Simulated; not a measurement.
# Two states of CuF2

```xyz
6
Lattice="4.6294 0.0000 0.0000 0.0000 4.5790 0.0000 -0.3889 0.0000 3.3259" Properties=species:S:1:pos:R:3 pbc="T T T"
Cu    0.0000    0.0000    0.0000
Cu    2.1202    2.2895    1.6629
F     1.3717    1.3737    0.1463
F     0.7485    3.6632    1.5166
F     2.8688    3.2053    3.1795
F     3.4920    0.9158    1.8093
```

Method: r2SCAN, with U_eff = 1.08 eV on Cu d (all-electron-ortho-atomic projectors); PAW, plane waves to 500 eV, 4×4×5 Γ-centred mesh, fermi-dirac occupations (width 0.0242 eV), atoms fixed.

State A: Cu1 up, Cu2 up (collinear spin). State B: Cu1 up, Cu2 down (collinear spin).

Question: Which state is lower, and how do they differ?

Answer: State B is lower by 6.9 meV an atom at zero smearing.

```
state  free energy (meV/atom)  largest moment in a small sphere (μB)  net moment (μB/cell)  gap on mesh (eV)  pressure (GPa)  largest force (eV/Å)
    A                     6.9                                   0.80                  2.00              1.28            -3.0                  0.18
    B                     0.0                                   0.77                  0.00              1.72            -3.3                  0.23
```

Origin: a database entry at a rescaled volume. Caveats: an odd or shifted mesh can miss the band edges, so this level's true gap may be smaller.

Run times: of two timed runs behind this (inputs of 6 atoms), the shorter took 65 s of wall time and the longer 82 s, on one thread (processor not recorded). The program was a development build.
